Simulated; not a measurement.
## CdPbS2 under changes of volume

One of the cells (24.251 Å³/atom); the others are scaled copies at fixed shape and fractional positions:

```
CELL_PARAMETERS angstrom
4.09158 0.00000 0.00000
0.00000 4.09158 0.00000
0.00000 0.00000 5.79443
ATOMIC_POSITIONS crystal
Pb 0.50000 0.50000 0.50000
Cd 0.00000 0.00000 0.00000
S 0.50000 0.50000 0.00000
S 0.00000 0.00000 0.50000
```

The cell comes from a database or a generator and needn't be the stable form of this composition.

```yaml
Program: an electronic-structure code
Functional: PBE
Potentials_or_basis: built-in PAW
Cutoff: "420 eV (not typed: the program's choice for these potentials)"
k_mesh: 7 × 7 × 5
Occupations: fermi-dirac, width 0.05 eV
Spin: no spin polarisation
```

```csv
volume (Å³/atom),energy over the lowest point (meV/atom),pressure (GPa)
22.796,12.78,3.5
23.281,4.48,2.0
23.766,?,?
24.251,0.00,-0.5
24.736,2.98,-1.5
25.221,8.97,-2.4
25.706,17.64,-3.3
```

Problem. What does the run at 23.766 Å³/atom give?

Solution. Energy over the lowest point 0.37 meV/atom; pressure 0.7 GPa.

Worked out: A Birch-Murnaghan fit of order 3 (a polynomial in V^(-2/3)) to the other rows has its minimum at 24.06 Å³/atom with B0 = V·E''(V) = 57 GPa and B' = 4.5 at fixed shape and positions, which overstates the stiffness. It gives 0.37 meV/atom at 23.766 Å³/atom, against the run's 0.37, and -dE/dV = 0.7 GPa, against 0.7.

Energies are extrapolated to zero smearing.

Cost: 7 timed runs behind this (PBE single point; inputs of 4 atoms) took 2.4 to 3.5 s of wall time each (median 2.6 s), on 2 threads of Arm Neoverse V1. Launch command: `dft run input.yaml --threads 2 --pin off --max-ram 5120MiB --backend cpu --events-out ev --progress --plain --runs-dir out`. The hosts were shared, and the program was a development build.
